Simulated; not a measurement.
# HfPd (Pm-3m): single point with rPW86-PBE

Aim: the single point of HfPd with rPW86-PBE.

All numbers are computed with an electronic-structure code; they aren't measurements. Logs are shortened: lines on timing, memory, paths and dates and some standing lists are left out, and cuts for length are marked.

**1. Starting point**

It takes space group Pm-3m (No. 221, cubic). Conventional cell: a = 3.306 Å, b = 3.306 Å, c = 3.306 Å, α = 90.00°, β = 90.00°, γ = 90.00°. Around Hf (site symmetry m-3m) lie 8 Pd at 2.86 Å. Pd (site symmetry m-3m) has 8 Hf at 2.86 Å as nearest neighbours.

The cell comes from a database or a generator and needn't be the stable form of this composition.

**2. Single point, rPW86-PBE, spin-orbit coupling, no magnetisation**

File input.yaml:

```yaml
crystal:
  lattice: { a: 3.30558441, b: 3.30558441, c: 3.30558441, alpha: 90.0, beta: 90.0, gamma: 90.0 }
  space_group: 221
  setting: { hermann_mauguin: Pm-3m }
  reduce_to_primitive: true
  atoms:
    - { symbol: Hf, position: [0.0, 0.0, 0.0] }
    - { symbol: Pd, position: [0.5, 0.5, 0.5] }
kpoints:
  mp_grid: { grid: [6, 6, 6] }
scf:
  occupations: { method: fermi_dirac, width: 0.05 }
hamiltonian:
  xc: { exchange: rpw86, correlation: pbe }
  pseudopotentials:
    kind: all_electron
    lapw: { basis_error: 0.0005 }
    nuclear_model: point
magnetization:
  noncollinear: true
  spin_orbit: true
output:
  forces: true
  stress: true
  eigenvalues: true
```

Potentials or basis: all-electron LAPW, point nuclei.

Started as:

```bash
$ dft run input.yaml --threads 1 --pin off --max-ram 3072MiB --backend cpu --events-out ev --progress --plain --runs-dir out
```

The log of the run:

```text
Warning: RAYON_NUM_THREADS=1 ignored (pool sized by the plan → 1); use --threads N
crystal.space_group: 221 is read as Pm-3m: the typed cell holds Hf1Pd1 (Hf 1a, Pd 1b). Least distances (Å): Hf–Hf 3.306, Hf–Pd 2.863, Pd–Pd 3.306
crystal.space_group generates its sites in this order, which a site index counts, at these fractional coordinates of the primitive cell where crystal.reduce_to_primitive is true, and else of the cell that is read (crystal.supercell repeats the list replica by replica, and crystal.defects acts on that): 0: Hf [0.000000, 0.000000, 0.000000]; 1: Pd [0.500000, 0.500000, 0.500000];
LAPW: plane waves up to 8.494 Å⁻¹, error target 5.0e-4 eV per atom; Dirac's equation on spinors; Pd in spheres of 1.400 Å, 28 of its electrons in bands; Hf in spheres of 1.463 Å, 42 of its electrons in bands (how accurate: hamiltonian.pseudopotentials.lapw.basis_error, Limitations)
Engine: dft, x86_64-unknown-linux-gnu
Pseudopotentials: kind: all_electron
Pseudopotential: Hf, LAPW, valence charge 42, lapw/all_electron/dirac/Hf, Dirac's equation, point nucleus
Pseudopotential: Pd, LAPW, valence charge 28, lapw/all_electron/dirac/Pd, Dirac's equation, point nucleus
Functional definition: unnamed
  exchange = rpw86_x
  correlation = pbe_c
non-collinear run that drives no moment, with spin-orbit: no starting moment large enough to seed its density (crystal.atoms[].spin), no starting occupations that ask for one, no magnetisation constraint and no magnetic field, so the semilocal B_xc is pinned to zero
Crystal: 2 atoms, lattice volume = 36.120 Å³
Basis set: ecut = 274.9120038118908 eV, 365 PW (Γ), exchange–correlation at level 2
Bands: 84, of which v1, the nominal top of the filled ones, is band 70 counted from 1 (69 counted from 0)
Symmetry: 48 space group operations + 48 with time reversal
Magnetic group: BNS 221.93 (UNI 1595), of the structure as read, at distance tolerance 3.3e-5 Å
k-points: 20 of 216
Non-local potential: Hf, projectors of the file, none
Non-local potential: Pd, projectors of the file, none
Initial density: superposition of atomic densities (chi_scale 0.1, normalization cell, long waves kept (reshape's long-wave potential 0.00 eV rms))
Initial wavefunctions: plane waves of lowest kinetic energy (no species holds an atomic orbital)
Functional: x = rpw86, c = pbe(β = 0.06672455060314922)
iter 1 solved again at ethr=7.55e-3 eV; its pass at ethr=1.00e-1 eV (dr2=5.29e0 eV) is discarded
SCF iter   1: F=—  HF=-548294.928436 eV  |F-HF|=—  |Δ(HF+E_count)|=         —  Δρ=9.37e-2  dr2=5.29e0  dr2_m=0.00e0 (ungated)  ethr=7.55e-3  |M|=0.00e0 ∫|m|=0.00e0 μB  β_m=0.30  ⟨swp⟩=2.0  Hψ=9850  notcnv=0
preconditioner: auto → Kerker (q_TF=auto, 3.046 Å⁻¹)  [metal: Δε(μ)=0.021 eV  Ē_g=15.199 eV  σ=0.050 eV  W_gap=0.10  n_scr=18 (ndim 8)  ℏωp=35.0 eV  f_vac=0.000  D(μ)=3.68/eV (n_scr^D=56)]
spin=Noncollinear: Kerker preconditioning applied to the charge; magnetization (m_x, m_y, m_z) channels mix plain (no charge-response kernel on spin).
SCF iter   2: F=—  HF=-548292.892130 eV  |F-HF|=—  |Δ(HF+E_count)|=    2.04e0  Δρ=3.76e-2  dr2=1.00e0  dr2_m=0.00e0 (ungated)  ethr=7.55e-3  |M|=0.00e0 ∫|m|=0.00e0 μB  β_m=0.25  ⟨swp⟩=2.1  Hψ=4706  notcnv=0
preconditioner: auto → Resta (q_TF=auto, 3.046 Å⁻¹)  ε∞=5.6  [insulator: Δε(μ)=0.182 eV  Ē_g=16.830 eV  σ=0.050 eV  W_gap=0.61  n_scr=18 (ndim 8)  ℏωp=36.0 eV  f_vac=0.000  D(μ)=1.83/eV (n_scr^D=18)  ε∞_Penn≈5.6]
spin=Noncollinear: Resta preconditioning applied to the charge; magnetization (m_x, m_y, m_z) channels mix plain (no charge-response kernel on spin).
SCF iter   3: F=—  HF=-548292.095472 eV  |F-HF|=—  |Δ(HF+E_count)|=   7.97e-1  Δρ=1.60e-2  dr2=1.12e-1  dr2_m=0.00e0 (ungated)  ethr=1.43e-3  |M|=0.00e0 ∫|m|=0.00e0 μB  β_m=0.59  ⟨swp⟩=2.0  Hψ=5035  notcnv=0
SCF iter   4: F=—  HF=-548292.066604 eV  |F-HF|=—  |Δ(HF+E_count)|=         —  Δρ=1.00e-2  dr2=5.18e-2  dr2_m=0.00e0 (ungated)  ethr=1.61e-4  |M|=0.00e0 ∫|m|=0.00e0 μB  β_m=0.52  ⟨swp⟩=2.0  Hψ=5220  notcnv=0
the basis was enlarged: its passes take 14.3 MiB over the memory plan, 1 of 1 planned eigensolver slots
SCF iter   5: F=—  HF=-548292.053799 eV  |F-HF|=—  |Δ(HF+E_count)|=   1.28e-2  Δρ=7.82e-3  dr2=3.55e-2  dr2_m=0.00e0 (ungated)  ethr=7.40e-5  |M|=0.00e0 ∫|m|=0.00e0 μB  β_m=0.76  ⟨swp⟩=2.0  Hψ=4899  notcnv=0
SCF iter   6: F=—  HF=-548292.045705 eV  |F-HF|=—  |Δ(HF+E_count)|=   8.09e-3  Δρ=3.47e-3  dr2=5.98e-3  dr2_m=0.00e0 (ungated)  ethr=5.07e-5  |M|=0.00e0 ∫|m|=0.00e0 μB  β_m=0.67  ⟨swp⟩=2.0  Hψ=4640  notcnv=0
iter 7 solved again at ethr=2.80e-7 eV; its pass at ethr=8.55e-6 eV (dr2=1.96e-4 eV) is discarded
SCF iter   7: F=—  HF=-548292.042255 eV  |F-HF|=—  |Δ(HF+E_count)|=   3.45e-3  Δρ=6.91e-4  dr2=1.96e-4  dr2_m=0.00e0 (ungated)  ethr=2.80e-7  |M|=0.00e0 ∫|m|=0.00e0 μB  β_m=0.84  ⟨swp⟩=2.0  Hψ=8406  notcnv=0
SCF iter   8: F=—  HF=-548292.042314 eV  |F-HF|=—  |Δ(HF+E_count)|=   5.84e-5  Δρ=1.47e-4  dr2=5.68e-6  dr2_m=0.00e0 (ungated)  ethr=2.80e-7  |M|=0.00e0 ∫|m|=0.00e0 μB  β_m=0.85  ⟨swp⟩=3.0  Hψ=5070  notcnv=0
SCF iter   9: F=—  HF=-548292.042312 eV  |F-HF|=—  |Δ(HF+E_count)|=   2.21e-6  Δρ=1.10e-4  dr2=9.25e-6  dr2_m=0.00e0 (ungated)  ethr=8.11e-9  |M|=0.00e0 ∫|m|=0.00e0 μB  β_m=0.92  ⟨swp⟩=2.9  Hψ=5022  notcnv=0
SCF iter  10: F=—  HF=-548292.042309 eV  |F-HF|=—  |Δ(HF+E_count)|=   2.62e-6  Δρ=1.62e-5  dr2=1.62e-7  dr2_m=0.00e0 (ungated)  ethr=8.11e-9  |M|=0.00e0 ∫|m|=0.00e0 μB  β_m=0.93  ⟨swp⟩=2.0  Hψ=4962  notcnv=0
SCF iter  11: F=-548292.042309 eV  HF=-548292.042309 eV  |F-HF|=5.88e-8  |Δ(HF+E_count)|=   4.20e-8  Δρ=4.90e-6  dr2=4.98e-9  dr2_m=0.00e0 (ungated)  ethr=2.31e-10  |M|=0.00e0 ∫|m|=0.00e0 μB  ⟨swp⟩=2.0  Hψ=4962  notcnv=0
SCF 1 converged in 11 iterations: F = -548292.042309 eV  dr2 = 4.98e-9
SCF converged after 11 iterations
Magnetization: |M| = 0.0000 μB,  M = (+0.0000, +0.0000, +0.0000) μB
Absolute magnetization: 0.0000 μB (∫|m|)
  site 0: m = (+0.0000, +0.0000, +0.0000) μB, |m| = 0.0000 μB  (R = 1.46 Å)
  site 1: m = (+0.0000, +0.0000, +0.0000) μB, |m| = 0.0000 μB  (R = 1.40 Å)
Free energy (F): -548292.042309 eV
Harris-Foulkes:  -548292.042309 eV  (|F-HF|=5.88e-8)
Internal energy: -548292.014368 eV  (E = F + TS)
E sigma→0 (E₀):  -548292.028338 eV
Entropy (-TS):   -0.027941 eV (-13.970 meV/atom)
Fermi energy:    22.218669 eV
--- Per-component energies (eV) ---
  E_band       = -6992.001513
  E_kinetic    = 603288.644114
  E_xc         = -12476.120765
  E_electrostatic = -1139104.537717  (all electrons and nuclei)
  E_smearing   = -0.027941  (= −TS)
  E_closure    = 0.000000  (closes the sum)
  E_atoms      = -548280.731794  (free atoms, spherical and without spin; not in F)
  Σ components = -548292.042309   (vs F -548292.042309, Δ=0.00e0)
  Basis errors (estimates in eV, not in F): energy 1.6e-4 per atom: plane waves 1.4e-4 (7.5e-5 summed), levels above the bands 1.6e-72, relativity 1.3e-8, radial functions 1.9e-5, core shells 3.2e-8; eigenvalues (radial functions only) 7.8e-7; not estimated: angular momenta, meshes, grids; target (lapw.basis_error) 5.0e-4; muffin-tin radii Pd 1.400 Å, Hf 1.463 Å
--- Forces (eV/Å), atoms counted from 1 ---
  atom   1  Hf    -0.00000000    -0.00000000     0.00000000
  atom   2  Pd     0.00000000    -0.00000000     0.00000000
  max |Σ_I F_I| component: 9.05e-26 eV/Å
--- Stress (GPa, compression-positive) ---
        9.828364       0.000000       0.000000
        0.000000       9.828364       0.000000
        0.000000       0.000000       9.828364
  P = ⅓ Tr σ = 9.8284 GPa (98.284 kbar)
--- Band table (eV; the first three rows and the last of 20) ---
  k-point 0: bands = ["-394.2663", "-394.2663", "-335.9948", "-335.9948", "-335.9948", "-335.9948", "-306.2386", "-306.2386", "-306.2386", "-306.2386", "-300.7121", "-300.7121", "-300.7059", "-300.7059", "-300.7059", "-300.7059", "-186.0889", "-186.0889", "-186.0889", "-186.0889", "-175.4229", "-175.4229", "-175.4229", "-175.4229", "-175.4173", "-175.4173", "-63.1498", "-63.1498", "-40.0367", "-40.0367", "-31.8813", "-31.8813", "-27.4350", "-27.4350", "-27.4350", "-27.4350", "-14.2682", "-14.2682", "-6.5594", "-6.5594", "-6.5594", "-6.5594", "9.0362", "9.0362", "9.0362", "9.0362", "9.0392", "9.0392", "10.7710", "10.7710", "10.7710", "10.7710", "10.7764", "10.7764", "10.7800", "10.7800", "14.2275", "14.2275", "16.8718", "16.8718", "16.8718", "16.8718", "18.7912", "18.7912", "18.7912", "18.7912", "19.0742", "19.0742", "22.9163", "22.9163", "22.9163", "22.9163", "26.5501", "26.5501", "26.5501", "26.5501", "26.9947", "26.9947", "28.6381", "28.6381", "29.9710", "29.9710", "29.9710", "29.9710"]
  k-point 1: bands = ["-394.2663", "-394.2663", "-335.9948", "-335.9948", "-335.9948", "-335.9948", "-306.2386", "-306.2386", "-306.2386", "-306.2386", "-300.7121", "-300.7121", "-300.7059", "-300.7059", "-300.7059", "-300.7059", "-186.0889", "-186.0889", "-186.0889", "-186.0889", "-175.4229", "-175.4229", "-175.4229", "-175.4229", "-175.4173", "-175.4173", "-63.1495", "-63.1495", "-40.0340", "-40.0340", "-31.8825", "-31.8825", "-27.4394", "-27.4394", "-27.4342", "-27.4342", "-14.2812", "-14.2812", "-6.6232", "-6.6232", "-6.5540", "-6.5540", "9.0350", "9.0350", "9.0354", "9.0354", "9.0385", "9.0385", "10.7688", "10.7688", "10.7704", "10.7704", "10.7744", "10.7744", "10.7793", "10.7793", "14.7617", "14.7617", "17.0729", "17.0729", "17.1707", "17.1707", "18.7388", "18.7388", "18.8245", "18.8245", "19.0883", "19.0883", "22.5485", "22.5485", "22.9876", "22.9876", "25.1298", "25.1298", "25.4738", "25.4738", "26.5323", "26.5323", "28.0337", "28.0337", "31.0494", "31.0494", "31.8392", "31.8392"]
  k-point 2: bands = ["-394.2663", "-394.2663", "-335.9948", "-335.9948", "-335.9948", "-335.9948", "-306.2386", "-306.2386", "-306.2386", "-306.2386", "-300.7121", "-300.7121", "-300.7059", "-300.7059", "-300.7059", "-300.7059", "-186.0889", "-186.0889", "-186.0889", "-186.0889", "-175.4229", "-175.4229", "-175.4229", "-175.4229", "-175.4173", "-175.4173", "-63.1489", "-63.1489", "-40.0286", "-40.0286", "-31.8849", "-31.8849", "-27.4482", "-27.4482", "-27.4327", "-27.4327", "-14.3074", "-14.3074", "-6.7468", "-6.7468", "-6.5434", "-6.5434", "9.0327", "9.0327", "9.0343", "9.0343", "9.0371", "9.0371", "10.7641", "10.7641", "10.7646", "10.7646", "10.7711", "10.7711", "10.7833", "10.7833", "16.1627", "16.1627", "17.5601", "17.5601", "17.7414", "17.7414", "18.6430", "18.6430", "18.8360", "18.8360", "19.2071", "19.2071", "21.7283", "21.7283", "22.2810", "22.2810", "23.6930", "23.6930", "23.9960", "23.9960", "26.1231", "26.1231", "27.1133", "27.1133", "34.0274", "34.0274", "34.8863", "34.8863"]
  k-point 19: bands = ["-394.2663", "-394.2663", "-335.9948", "-335.9948", "-335.9948", "-335.9948", "-306.2386", "-306.2386", "-306.2386", "-306.2386", "-300.7121", "-300.7121", "-300.7059", "-300.7059", "-300.7059", "-300.7059", "-186.0889", "-186.0889", "-186.0889", "-186.0889", "-175.4229", "-175.4229", "-175.4229", "-175.4229", "-175.4173", "-175.4173", "-63.1461", "-63.1461", "-40.0018", "-40.0018", "-31.8980", "-31.8980", "-27.4596", "-27.4596", "-27.4596", "-27.4596", "-14.4067", "-14.4067", "-6.8557", "-6.8557", "-6.8557", "-6.8557", "9.0345", "9.0345", "9.0345", "9.0345", "9.0419", "9.0419", "10.7617", "10.7617", "10.7756", "10.7756", "10.7811", "10.7811", "10.7811", "10.7811", "17.8916", "17.8916", "17.9875", "17.9875", "17.9875", "17.9875", "19.9404", "19.9404", "19.9404", "19.9404", "20.0464", "20.0464", "20.1098", "20.1098", "20.1098", "20.1098", "27.0952", "27.0952", "27.6660", "27.6660", "27.6660", "27.6660", "29.0850", "29.0850", "30.2567", "30.2567", "30.3210", "30.3210"]
```

Wall time 1.9 min (1 thread of Intel Xeon Platinum 8375C at 2.90GHz (Ice Lake), shared host); peak memory 0.68 GiB.

What came out:

- Free energy: -548292.0423 eV
- Pressure: 9.8 GPa
- Band gap on the k mesh: none (metal or under the smearing width)

Levels at points of the mesh, in eV from the Fermi level:
| k point | band 68 | band 69 | band 70 | band 71 | band 72 | band 73 |
| --- | --- | --- | --- | --- | --- | --- |
| (0.00, 0.00, 0.00) | -3.14 | 0.70 | 0.70 | 0.70 | 0.70 | 4.33 |
| (0.00, 0.00, -0.50) | -2.92 | -1.00 | -1.00 | -0.98 | -0.98 | 0.95 |
| (0.00, -0.50, -0.50) | -1.17 | 0.20 | 0.20 | 0.75 | 0.75 | 1.28 |
| (-0.50, -0.50, -0.50) | -2.17 | -2.11 | -2.11 | -2.11 | -2.11 | 4.88 |

Caveat: the k mesh is thin for a metal, which can move the energy by tens of meV per atom.
